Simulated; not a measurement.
Property card for InAgS₂

Computed with an electronic-structure code, DFT PBE, scalar-relativistic, plane waves, PAW.

Plane waves to 420 eV, a k mesh through Γ of 12×12×12 on the computed 4-atom cell and Gaussian smearing (0.01 eV); no spin polarisation.

The structure is relaxed at this level of theory with its symmetry kept. Whether it is the stable form of this composition wasn't checked.

```
In Ag S
1.0
     1.91019    1.10285    6.44478
    -1.91019    1.10285    6.44478
     0.00000   -2.20570    6.44478
In Ag S
1 1 2
Direct
  0.00000 0.00000 0.00000
  0.50000 0.50000 0.50000
  0.74495 0.74495 0.74495
  0.25505 0.25505 0.25505
```

```
Space group                                                       : R-3m (No. 166)
Volume per atom                                                   : 20.37 Å³
Formation energy from the elements' standard states (uncorrected) : -0.350 eV/atom
Kohn–Sham band gap                                                : 0.11 eV
Löwdin character of the top 1 eV of the valence band              : S 3p 68 %, Ag 4d 23 %
Löwdin character of the lowest 1 eV of the conduction band        : In 5s 34 %, S 3p 26 %, Ag 5s 24 %, unprojected 4 %
Bader charges (e)                                                 : In (1 in the cell) 1.28, Ag (1 in the cell) 0.48, S (2 in the cell) -0.88
```

Cost: 4 timed runs behind this took 4.6 to 59 s of wall time each, on 1 to 10 threads of Intel Xeon Platinum 8259CL (Skylake/Cascade Lake), where recorded. Among them: PBE single point, 59 s on one thread. Launch command of the longest: `dft run input.yaml --threads 1 --pin off --max-ram 2560MiB --backend cpu --events-out ev --progress --plain --runs-dir out`. Some hosts were shared, and the program was a development build.
